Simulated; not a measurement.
In2O3: Y on an In site

Computed with a plane-wave PAW code (scalar-relativistic, PAW set soft_2): PBEsol, no spin polarisation, 420 eV cutoff, k-mesh 2×2×2 shifted by half a step.

The relaxed host crystal (Kohn–Sham gap 1.11 eV):

```
CELL_PARAMETERS angstrom
2.75622 1.59130 4.84570
-2.75622 1.59130 4.84570
0.00000 -3.18261 4.84570
ATOMIC_POSITIONS crystal
In 0.64255 0.64255 0.64255
In 0.85745 0.85745 0.85745
In 0.35745 0.35745 0.35745
In 0.14255 0.14255 0.14255
O 0.04586 0.75000 0.45414
O 0.75000 0.45414 0.04586
O 0.45414 0.04586 0.75000
O 0.95414 0.25000 0.54586
O 0.54586 0.95414 0.25000
O 0.25000 0.54586 0.95414
```

Supercell of 40 atoms, rows of the matrix [[-1,1,1],[1,-1,1],[1,1,-1]] times the cell vectors; Y on an In site at (0.643, 0.643, 0.643) in fractions of the cell above. Atoms are relaxed at the host's cell.

Distances from the Y atom (Å), by shell of the perfect crystal:

| shell | perfect crystal | relaxed, charge 0 |
| --- | --- | --- |
| 3 O | 2.13 | 2.18 |
| 3 O | 2.26 | 2.32 |
| 1 In | 3.12 | 3.18 |
| 3 In | 3.26 | 3.29 |

```json
{"charge": "0", "gap of the cell on the mesh (eV)": "2.70", "carriers": "none in the bands"}
```

On this mesh the host's own supercell has a gap of 2.53 eV.

Formation energy of the neutral defect: -4.74 eV, taking atoms from and to the elements' standard states (no corrections for gases), so it belongs to those chemical potentials alone.

A negative value doesn't mean that the atoms enter by themselves: with the elements as reservoirs, compounds of them would form first.

Caveats: semilocal functionals make gaps too small, which shifts levels too; small supercell, so energies and levels can be off by tenths of an eV; the atoms kept the symmetry of the start, so a distorted state could lie lower.

Yttrium replaces indium as an isovalent cation: Y³⁺ brings the same charge as In³⁺, which fits the absence of carriers in the bands. The main structural effect is one of size. The larger Y³⁺ pushes both listed oxygen shells outward, from 2.13 to 2.18 Å and from 2.26 to 2.32 Å, and the listed indium neighbours also move away. The strongly negative formation energy mainly reflects yttrium's greater affinity for oxygen, which outweighs the elastic cost of the misfit.

The gaps of 2.53 and 2.70 eV are not band-edge gaps. They far exceed the host's 1.11 eV, most likely because the shifted mesh misses the zone centre, where the strongly dispersive, In 5s-derived conduction band has its minimum. The increase on substitution suggests that yttrium, whose empty 4d states lie higher, interrupts the In 5s network and raises the conduction states sampled. Whether the fundamental gap widens by a similar amount remains open without the zone-centre states of the doped cell.

Time and hardware: 4 of the runs behind this (inputs of 10 to 40 atoms) took 3.4 to 25 s of wall time each, on 8 threads of Arm Neoverse V2. For example: PBEsol single point (40 atoms), 3.4 s; PBEsol cell relaxation (10 atoms), 11 s; PBEsol relaxation (40 atoms), 25 s. Launch command: `dft run input.yaml --threads 8 --pin off --max-ram 16384MiB --backend cpu --events-out ev --progress --plain --runs-dir out`. The times give a sense of scale, and aren't a controlled comparison. The machines were shared, and the program was a development build.
